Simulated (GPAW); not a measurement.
# FeO (Wuestite) (Fm-3m) in GPAW: further runs

Aim: see how the results for FeO (Wuestite) move with the level of theory and the settings. Levels: PBE+D4, LDA, PBE. Tasks: relaxation of cell and atoms.

Program: GPAW 26.7.0. These are calculated values, not measurements. Logs are shortened: lines on timing, memory, paths and dates and some standing lists are left out, and cuts for length are marked. The log counts tension as positive stress, the text compression.

### 1 The crystal as given

It takes space group Fm-3m (No. 225, cubic). The conventional cell has a = 4.311 Å, b = 4.311 Å, c = 4.311 Å, α = 90.00°, β = 90.00°, γ = 90.00°. Fe (site symmetry m-3m) has 6 O at 2.16 Å as nearest neighbours. O (site symmetry m-3m) has 6 Fe at 2.16 Å as nearest neighbours.

### 2 Relaxation of cell and atoms, PBE+D4, collinear spin, ferromagnetic start

Contents of run.py:

```python
from ase import Atoms
from ase.calculators.mixing import SumCalculator
from ase.filters import FrechetCellFilter
from ase.io import write
from ase.optimize import BFGS
from dftd4.ase import DFTD4
from gpaw import GPAW, PW

atoms = Atoms(['Fe', 'O'],
              cell=[[0.0, 2.1554, 2.1554],
                    [2.1554, 0.0, 2.1554],
                    [2.1554, 2.1554, 0.0]],
              scaled_positions=[[0.0, 0.0, 0.0],
                                [0.5, 0.5, 0.5]],
              pbc=True)
atoms.set_initial_magnetic_moments([3.0, 0.0])

calc = GPAW(mode=PW(800),
            xc='PBE',
            kpts={'size': (8, 8, 8), 'gamma': True},
            occupations={'name': 'fermi-dirac', 'width': 0.05},
            nbands=17,
            convergence={'density': 1e-05, 'forces': 0.0001},
            maxiter=150,
            txt='gpaw.txt')
atoms.calc = SumCalculator([calc, DFTD4(method='pbe')])
opt = BFGS(FrechetCellFilter(atoms), trajectory='relax.traj', logfile='-')
done = opt.run(fmax=0.02, steps=60)
calc.write('gs.gpw')
write('result.traj', atoms)
print('Converged:', done)
print('Cell:', atoms.cell.cellpar().round(4))
print('Volume:', round(atoms.get_volume(), 4))
print(atoms.get_scaled_positions().round(5))
```

Potentials or basis: GPAW PAW data sets (gpaw-data 1.2.1), pw.

On the command line:

```console
$ OMP_NUM_THREADS=1 python run.py
```

gpaw.txt:

```text
__  _  _
 | _ |_)|_||  |
 |__||  | ||/\| - 26.7.0

Input parameters:
  mode=PW(ecut=800.0),
  convergence={'density': 1e-05, 'forces': 0.0001},
  kpts=MonkhorstPack(size=(8, 8, 8), gamma=True),
  maxiter=150,
  nbands=17,
  occupations=Occupations(name='fermi-dirac', width=0.05),
  xc=XC(name='PBE')

Diagonalizing LCAO Hamiltonian
Converting LCAO to pw mode

              O

       Fe

Atoms  # Å, Bohr magnetons
|   | symbol |        x |        y |        z |    initial magnetic moments |
|---|--------|----------|----------|----------|-----------------------------|
| 0 |     Fe | 0.000000 | 0.000000 | 0.000000 | ( 0.0000,  0.0000,  3.0000) |
| 1 |      O | 2.155400 | 2.155400 | 2.155400 | ( 0.0000,  0.0000,  0.0000) |
[... 10 lines left out ...]
|    | kind |            matrix            |
|----|------|------------------------------|
|  0 |  σ   |  1, 0, 0,  1, 0,-1,  1,-1, 0 |
|  1 |  C2  |  1, 0, 0,  1,-1, 0,  1, 0,-1 |
|  2 |  E   |  1, 0, 0,  0, 1, 0,  0, 0, 1 |
|  3 |  σ   |  1, 0, 0,  0, 0, 1,  0, 1, 0 |
|  4 |  C4  |  1, 0,-1,  1, 0, 0,  1,-1, 0 |
|  5 |  S6  |  1, 0,-1,  1,-1, 0,  1, 0, 0 |
|  6 |  σ   |  1, 0,-1,  0, 1,-1,  0, 0,-1 |
|  7 |  C3  |  1, 0,-1,  0, 0,-1,  0, 1,-1 |
|  8 |  S6  |  1,-1, 0,  1, 0, 0,  1, 0,-1 |
|  9 |  C4  |  1,-1, 0,  1, 0,-1,  1, 0, 0 |
| 10 |  C3  |  1,-1, 0,  0,-1, 1,  0,-1, 0 |
| 11 |  σ   |  1,-1, 0,  0,-1, 0,  0,-1, 1 |
| 12 |  σ   |  0, 1, 0,  1, 0, 0,  0, 0, 1 |
| 13 |  C4  |  0, 1, 0,  0, 1,-1, -1, 1, 0 |
| 14 |  C3  |  0, 1, 0,  0, 0, 1,  1, 0, 0 |
| 15 |  S6  |  0, 1, 0, -1, 1, 0,  0, 1,-1 |
| 16 |  C2  |  0, 1,-1,  1, 0,-1,  0, 0,-1 |
| 17 |  σ   |  0, 1,-1,  0, 1, 0, -1, 1, 0 |
| 18 |  S4  |  0, 1,-1,  0, 0,-1,  1, 0,-1 |
| 19 |  C4  |  0, 1,-1, -1, 1, 0,  0, 1, 0 |
| 20 |  C3  |  0, 0, 1,  1, 0, 0,  0, 1, 0 |
| 21 |  σ   |  0, 0, 1,  0, 1, 0,  1, 0, 0 |
| 22 |  S6  |  0, 0, 1,  0,-1, 1, -1, 0, 1 |
| 23 |  C4  |  0, 0, 1, -1, 0, 1,  0,-1, 1 |
| 24 |  S4  |  0, 0,-1,  1, 0,-1,  0, 1,-1 |
| 25 |  C3  |  0, 0,-1,  0, 1,-1,  1, 0,-1 |
| 26 |  C2  |  0, 0,-1,  0,-1, 0, -1, 0, 0 |
| 27 |  S6  |  0, 0,-1, -1, 0, 0,  0,-1, 0 |
| 28 |  S4  |  0,-1, 1,  1,-1, 0,  0,-1, 0 |
| 29 |  C4  |  0,-1, 1,  0, 0, 1, -1, 0, 1 |
| 30 |  C2  |  0,-1, 1,  0,-1, 0,  1,-1, 0 |
| 31 |  σ   |  0,-1, 1, -1, 0, 1,  0, 0, 1 |
| 32 |  C3  |  0,-1, 0,  1,-1, 0,  0,-1, 1 |
| 33 |  S6  |  0,-1, 0,  0, 0,-1, -1, 0, 0 |
| 34 |  S4  |  0,-1, 0,  0,-1, 1,  1,-1, 0 |
| 35 |  C2  |  0,-1, 0, -1, 0, 0,  0, 0,-1 |
| 36 |  C2  | -1, 1, 0,  0, 1, 0,  0, 1,-1 |
| 37 |  S6  | -1, 1, 0,  0, 1,-1,  0, 1, 0 |
| 38 |  S4  | -1, 1, 0, -1, 0, 1, -1, 0, 0 |
| 39 |  C3  | -1, 1, 0, -1, 0, 0, -1, 0, 1 |
| 40 |  S6  | -1, 0, 1,  0, 0, 1,  0,-1, 1 |
| 41 |  C2  | -1, 0, 1,  0,-1, 1,  0, 0, 1 |
| 42 |  C3  | -1, 0, 1, -1, 1, 0, -1, 0, 0 |
[... 958 lines left out ...]

Interpolating wave functions to new cell

              O
[... 229 lines left out ...]
Stress tensor  # eV/Ang^3
|         x |         y |         z |
|-----------|-----------|-----------|
| -0.020205 |  0.000002 |  0.000002 |
|  0.000002 | -0.020205 |  0.000002 |
|  0.000002 |  0.000002 | -0.020205 |

Forces  # eV/Ang
|       x |        y |        z |
|---------|----------|----------|
| 0.00000 | -0.00000 | -0.00000 |  # Fe   0
| 0.00000 | -0.00000 |  0.00000 |  # O    1

Interpolating wave functions to new cell

              O
[... 412 lines left out ...]
SCF iterations
|iter     | |      energy | eigst |  dens |force |  magmom |
|---------|-|-------------|-------|-------|------|---------|
|iter:   1| |  -15.913622 | -2.18 |       |      |  +4.0012|
|iter:   2| |  -15.913333 | -5.27 | -2.36 |      |  +4.0012|
|iter:   3| |  -15.912604c| -4.36 | -2.42 |      |  +4.0013|
|iter:   4| |  -15.912633c| -5.89 | -3.12 |      |  +4.0015|
|iter:   5| |  -15.912651c| -6.43 | -3.50 |      |  +4.0016|
|iter:   6| |  -15.912652c| -6.81 | -3.68 |      |  +4.0017|
|iter:   7| |  -15.912652c| -7.91c| -4.49 |      |  +4.0018|
|iter:   8| |  -15.912652c| -8.09c| -4.78 |      |  +4.0018|
|iter:   9| |  -15.912652c| -9.00c| -5.70c|      |  +4.0018|
|iter:  10| |  -15.912652c|-10.01c| -6.05c|-23.22c|  +4.0018|

Converged in 10 steps
Energy contributions relative to reference atoms: (reference = -36660.306901)

Energy contributions:
  Kinetic:          29.257637
  Coulomb:         -25.706321
  Zero:              0.251124
  External:          0.000000
  Xc:              -19.708648
  Entropy:          -0.012889
  Spinorbit:         0.000000
  ----------------------------
  Free energy:     -15.919096
  Extrapolated:    -15.912652
[... 462 lines left out ...]
SCF iterations
|iter     | |      energy | eigst |  dens |force |  magmom |
|---------|-|-------------|-------|-------|------|---------|
|iter:   1| |  -15.910673 | -3.27 |       |      |  +4.0017|
|iter:   2| |  -15.910540 | -5.73 | -2.50 |      |  +4.0017|
|iter:   3| |  -15.910217c| -4.64 | -2.56 |      |  +4.0016|
|iter:   4| |  -15.910251c| -6.18 | -3.24 |      |  +4.0015|
|iter:   5| |  -15.910257c| -6.67 | -3.58 |      |  +4.0014|
|iter:   6| |  -15.910261c| -7.08 | -3.80 |      |  +4.0013|
|iter:   7| |  -15.910261c| -8.15c| -4.63 |      |  +4.0013|
|iter:   8| |  -15.910261c| -8.31c| -4.94 |      |  +4.0013|
|iter:   9| |  -15.910261c| -9.22c| -5.86c|      |  +4.0013|
|iter:  10| |  -15.910261c|-10.29c| -6.20c|-23.55c|  +4.0013|

Converged in 10 steps
Energy contributions relative to reference atoms: (reference = -36660.306901)

Energy contributions:
  Kinetic:          29.639055
  Coulomb:         -26.004434
  Zero:              0.251713
  External:          0.000000
  Xc:              -19.790184
  Entropy:          -0.012823
  Spinorbit:         0.000000
  ----------------------------
  Free energy:     -15.916672
  Extrapolated:    -15.910261
[... 281 lines left out ...]
Stress tensor  # eV/Ang^3
|         x |         y |         z |
|-----------|-----------|-----------|
| -0.024630 |  0.000011 |  0.000011 |
|  0.000011 | -0.024630 |  0.000011 |
|  0.000011 |  0.000011 | -0.024630 |

Forces  # eV/Ang
|        x |       y |        z |
|----------|---------|----------|
|  0.00000 | 0.00000 |  0.00000 |  # Fe   0
| -0.00000 | 0.00000 | -0.00000 |  # O    1

Interpolating wave functions to new cell

              O
[... 245 lines left out ...]
       Fe

Atoms  # Å, Bohr magnetons
|   | symbol |         x |        y |        z |    initial magnetic moments |
|---|--------|-----------|----------|----------|-----------------------------|
| 0 |     Fe | -0.000000 | 0.000000 | 0.000000 | ( 0.0000,  0.0000,  3.5452) |
| 1 |      O |  2.143550 | 2.143550 | 2.143550 | ( 0.0000,  0.0000,  0.2391) |

Unit cell  # Å
| periodic |        x |        y |        z |  lengths |    angles |
|----------|----------|----------|----------|----------|-----------|
|      yes | 0.000194 | 2.143453 | 2.143453 | 3.031301 | 59.994006 |
|      yes | 2.143453 | 0.000194 | 2.143453 | 3.031301 | 59.994006 |
|      yes | 2.143453 | 2.143453 | 0.000194 | 3.031301 | 59.994006 |
[... 220 lines left out ...]
Forces  # eV/Ang
|       x |       y |       z |
|---------|---------|---------|
| 0.00000 | 0.00000 | 0.00000 |  # Fe   0
| 0.00000 | 0.00000 | 0.00000 |  # O    1

# Writing to gs.gpw (mode='')
```

It took 6 min on 1 thread of Arm Neoverse V1, shared host; peak memory 0.41 GiB.

What came out:

| Quantity | Value |
| --- | --- |
| Free energy | -16.5982 eV |
| Relaxed volume | 9.85 Å³/atom |
| Relaxed cell | a = 3.031 Å, b = 3.031 Å, c = 3.031 Å, α = 59.99°, β = 59.99°, γ = 59.99° |
| Space group after relaxing (to 0.05 Å) | Fm-3m (No. 225) |
| Energy gained by relaxing | 1.3 meV/atom |
| Ionic steps | 12 |
| Pressure after relaxing | 0.3 GPa |
| Band gap on the k mesh | none (metal or under the smearing width) |
| Net moment | 4.00 μB per cell |
| Site moments | Fe +3.55; O +0.24 μB |
| Dispersion energy per atom | -0.340 eV |

Step by step:
```tsv
step	energy change (eV)	largest force (eV/Å)	pressure (GPa)	volume (Å³)
1	0.0000	0.0000	-3.45	20.03
2	-0.0014	0.0000	-2.59	19.93
3	-0.0021	0.0000	4.77	19.66
4	-0.0022	0.0000	-1.68	19.84
5	-0.0025	0.0000	-1.23	19.79
6	-0.0022	0.0000	3.60	19.67
7	-0.0026	0.0000	-0.91	19.76
8	-0.0026	0.0000	-0.71	19.74
9	-0.0024	0.0000	1.99	19.67
10	-0.0026	0.0000	-0.49	19.72
11	-0.0026	0.0000	-0.33	19.71
12	-0.0026	0.0000	0.28	19.69
```

Final structure:
```xyz
2
Lattice="0.0002 2.1435 2.1435 2.1435 0.0002 2.1435 2.1435 2.1435 0.0002" Properties=species:S:1:pos:R:3 pbc="T T T"
Fe    0.0000    0.0000    0.0000
O     2.1436    2.1436    2.1436
```

Levels at points of the mesh, in eV from the Fermi level:
Spin up:
```
           k point  band 5  band 6  band 7  band 8  band 9  band 10  band 11  band 12  band 13
(0.00, 0.00, 0.00)   -3.91   -3.91   -3.91   -3.69   -3.69     0.02    15.32    17.02    17.03
(0.50, 0.00, 0.00)   -3.05   -3.05   -2.49   -0.31   -0.31     3.96     8.49    12.48    12.48
(0.50, 0.50, 0.00)   -4.88   -3.28   -2.77   -2.77   -2.76     5.24     8.69    10.78    14.72
(0.50, 0.50, 0.50)   -3.05   -3.05   -2.49   -0.31   -0.31     3.96     8.49    12.49    12.49
```
Spin down:
| k point | band 1 | band 2 | band 3 | band 4 | band 5 | band 6 | band 7 | band 8 | band 9 | band 10 |
| --- | --- | --- | --- | --- | --- | --- | --- | --- | --- | --- |
| (0.00, 0.00, 0.00) | -20.46 | -3.45 | -3.45 | -3.45 | -0.77 | -0.77 | -0.77 | 0.19 | 0.19 | 0.83 |
| (0.50, 0.00, 0.00) | -19.24 | -8.28 | -5.36 | -5.36 | 0.42 | 0.42 | 0.62 | 2.87 | 2.87 | 4.44 |
| (0.50, 0.50, 0.00) | -19.19 | -7.19 | -4.66 | -4.66 | -2.23 | 0.77 | 0.78 | 0.78 | 1.21 | 6.61 |
| (0.50, 0.50, 0.50) | -19.24 | -8.28 | -5.36 | -5.36 | 0.42 | 0.42 | 0.62 | 2.87 | 2.87 | 4.44 |

Caveat: each step starts from the last one's moments, so a moment once lost doesn't come back; the real-space grid changes only in steps as the cell moves; a cell with one magnetic atom can't hold antiferromagnetic order, which such compounds often take; semilocal functionals often make such compounds metallic where correlation or magnetic order opens a gap, which also shifts bond lengths; pairwise dispersion overbinds metals, which lowers pressure and volume. With open d or f shells a metallic result of PBE can be an artefact of self-interaction; +U or a hybrid may open a gap.

[end of part 1 of 2]
